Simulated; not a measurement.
Runs of the program on EuMg2Sb2. It takes space group P-3m1 (No. 164, trigonal). Conventional cell: a = 4.695 Å, b = 4.695 Å, c = 7.724 Å, α = 90.00°, β = 90.00°, γ = 120.00°. Eu (site symmetry -3m) is surrounded by 6 Sb at 3.34 Å. Around Sb (site symmetry 3m) lie 4 Mg at 2.86 to 2.92 Å. Mg (site symmetry 3m) has 4 Sb at 2.86 to 2.92 Å as nearest neighbours.

| task | level | cell | k mesh | gap on the mesh (eV) | pressure (GPa) | moment (μB) | relaxed volume (Å³/atom) | largest force (eV/Å) |
| --- | --- | --- | --- | --- | --- | --- | --- | --- |
| projected density of states | LDA | as given | 7 × 7 × 4 | none | -2.8 | 7.00 | - | 0.15 |
| relaxation of cell and atoms | PBEsol+D4 | relaxed | 7 × 7 × 4 | - | 0.0 | 7.00 | (a) | - |
| relaxation of cell and atoms | BLYP+D3(BJ) | relaxed | 7 × 7 × 4 | - | 0.0 | 7.00 | 27.62 | - |
| single point | PBE0 | as given | 4 × 4 × 4 | (b) | - | 7.00 | - | 0.08 |
| relaxation of cell and atoms | LDA | relaxed | 7 × 7 × 4 | none | 0.0 | 6.99 | (c) | - |

Alike in all rows: potentials or basis built-in PAW; spin collinear, ferromagnetic start; cutoff (eV) 420; smearing fermi-dirac 0.05 eV.

Question: Fill in the values left out.

Answer: (a) 27.71; (b) 1.50; (c) 27.30.

Caveats: spin-orbit coupling is left out, which moves the levels of the heavy elements; a cell with one magnetic atom can't hold antiferromagnetic order, which such compounds often take; the PAW data sets come from PBE, with cores solved anew for the run's functional, which leaves a small shift of forces and pressure; without U or exact exchange the f levels are misplaced, which can close gaps and shift moments and volumes (some runs); the plane-wave basis is chosen anew once the cell has moved, so the energies of steps on either side of that aren't comparable (some runs); the density of states is complete only up to the lowest level of the last band computed (some runs); the potentials were made for another functional, which shifts forces and pressure (some runs).

A k mesh can miss the band edges, and the runs leave out spin-orbit coupling on Eu, Sb.

A gap of «none» marks a metal or a gap under the smearing width.

Not every run made on this cell is shown here.

Run times: 5 timed runs behind this (inputs of 5 atoms) needed 35 to 64 s of wall time each (median 45 s), on 2 threads of various AMD EPYC, Arm Neoverse and Intel Xeon processors, plus one NVIDIA H100 GPU for one of the runs. Of these: LDA cell relaxation, 35 s on 2 threads; PBEsol+D4 cell relaxation, 45 s on 2 threads; PBE0 single point, 51 s on one NVIDIA H100 GPU, with 2 threads; BLYP+D3(BJ) cell relaxation, 64 s on 2 threads. The times give a sense of scale, and aren't a controlled comparison. The hosts were shared, so the times are rough. The program was a development build.
